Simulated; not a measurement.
SnPt3 under changes of volume

One of the cells (16.000 Å³/atom); the others are scaled copies at fixed shape and fractional positions:

```
Pt Sn
1.0
     4.00000    0.00000    0.00000
     0.00000    4.00000    0.00000
     0.00000    0.00000    4.00000
Pt Sn
3 1
Direct
  0.50000 0.50000 0.00000
  0.50000 0.00000 0.50000
  0.00000 0.50000 0.50000
  0.00000 0.00000 0.00000
```

```yaml
Program: an electronic-structure code
Functional: PBE
Potentials_or_basis: built-in PAW
Cutoff: "420 eV (not typed: the program's choice for these potentials)"
k_mesh: 7 × 7 × 7
Occupations: fermi-dirac, width 0.05 eV
Spin: no spin polarisation
```

| volume (Å³/atom) | energy over the lowest point (meV/atom) | pressure (GPa) |
| --- | --- | --- |
| 15.040 | 133.25 | 28.3 |
| 15.360 | 83.72 | 21.5 |
| 15.680 | ? | ? |
| 16.000 | 21.66 | 10.1 |
| 16.320 | 6.38 | 5.3 |
| 16.640 | 0.00 | 1.2 |
| 16.960 | 1.48 | -2.5 |

Task: What does the run at 15.680 Å³/atom give?

Result: Energy over the lowest point 47.02 meV/atom; pressure 15.4 GPa.

Worked out: A Birch-Murnaghan fit of order 3 (a polynomial in V^(-2/3)) to the other rows has its minimum at 16.73 Å³/atom with B0 = V·E''(V) = 199 GPa and B' = 5.4. It gives 47.01 meV/atom at 15.680 Å³/atom, against the run's 47.02, and -dE/dV = 15.4 GPa, against 15.4.

Energies are extrapolated to zero smearing.

Run times: 7 timed runs behind this (PBE single point; inputs of 4 atoms) took 1.4 to 2 s of wall time each (median 1.6 s), on 2 threads of Intel Xeon at 2.8 GHz (Skylake/Cascade Lake). Launch command: `dft run input.yaml --threads 2 --pin off --max-ram 5120MiB --backend cpu --events-out ev --progress --plain --runs-dir out`. The hosts were shared, and the program was a development build.
